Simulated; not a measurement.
AlN: the effect of functional

Crystal: AlN.

```
Al N
1.0
     3.11300    0.00000    0.00000
    -1.55650    2.69594    0.00000
     0.00000    0.00000    4.98100
Al N
2 2
Direct
  0.66667 0.33333 0.50000
  0.33333 0.66667 0.00000
  0.66667 0.33333 0.88000
  0.33333 0.66667 0.38000
```

Alike in all runs:

* Program: an electronic-structure code
* Task: band structure
* Potentials or basis: all-electron LAPW, scalar-relativistic
* Cutoff: 346 eV (chosen from the basis error)
* Basis error allowed: 0.002 eV/atom
* k mesh: 10 × 10 × 6
* Occupations: fermi-dirac, width 0.05 eV
* Spin: no spin polarisation

| functional | gap on the mesh (eV) | pressure (GPa) |
| --- | --- | --- |
| PBE | 4.22 | 3.6 |
| LDA | 4.24 | -4.6 |
| PBEsol | ? | ? |
| r2SCAN | 4.89 | -0.9 |

Problem. What does the run with functional PBEsol give?

Solution. gap on the mesh 4.14 eV; pressure 0.1 GPa.

Timing: 4 timed runs behind this (inputs of 4 atoms) needed 19 to 23 s of wall time each, on 2 threads of Arm Neoverse V1 or Arm Neoverse V2. The hosts were shared, and the program was a development build.
